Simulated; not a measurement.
Runs of the program on NbRh. Symmetry: P4/mmm, No. 123, tetragonal system. Conventional cell: a = 2.842 Å, b = 2.842 Å, c = 3.809 Å, α = 90.00°, β = 90.00°, γ = 90.00°. Around Rh (site symmetry 4/mmm) lie 8 Nb at 2.77 Å and 4 Rh at 2.84 Å. Nb (site symmetry 4/mmm) has 8 Rh at 2.77 Å and 4 Nb at 2.84 Å as nearest neighbours.

```csv
task,level,spin,cell,k mesh,points for each segment of the path,gap on the mesh (eV),pressure (GPa),relaxed volume (Å³/atom)
band structure,LDA,"SOC, no magnetisation",as given,7 × 7 × 5,14,none,-5.4,-
relaxation of cell and atoms,LDA,off,relaxed,9 × 9 × 7,-,none,0.0,14.99
relaxation of cell and atoms,PBEsol+D3(BJ),off,relaxed,9 × 9 × 7,-,none,0.0,(a)
band structure,PBEsol,off,as given,9 × 9 × 7,14,none,-1.0,-
relaxation of cell and atoms,PBEsol,off,relaxed,9 × 9 × 7,-,none,0.0,(b)
```

Alike in all rows: potentials or basis built-in PAW; cutoff (eV) 420; smearing fermi-dirac 0.05 eV.

Problem. Estimate the missing entries.

Solution. (a) 14.84; (b) 15.30.

Caveats: the PAW data sets come from PBE, with cores solved anew for the run's functional, which leaves a small shift of forces and pressure; the plane-wave basis is chosen anew once the cell has moved, so the energies of steps on either side of that aren't comparable (some runs); pairwise dispersion overbinds metals, which lowers pressure and volume (some runs).

A k mesh can miss the band edges, and rows without SOC leave out spin-orbit coupling on Nb, Rh.

A gap of «none» marks a metal or a gap under the smearing width.

Runs at the PBE level aren't shown here.

Wall-clock times with 2 atoms in the input: PBEsol band structure, 2.1 s; LDA cell relaxation, 6.9 s; PBEsol+D3(BJ) cell relaxation, 7.4 s; PBEsol cell relaxation, 7.5 s; LDA band structure with spin-orbit coupling, 11 s. They ran on 2 threads of Arm Neoverse V1. Launch command: `dft run input.yaml --threads 2 --pin off --max-ram 5632MiB --backend cpu --events-out ev --progress --plain --runs-dir out`. This isn't a like-for-like benchmark. The hosts were shared with other jobs. The program was a development build.
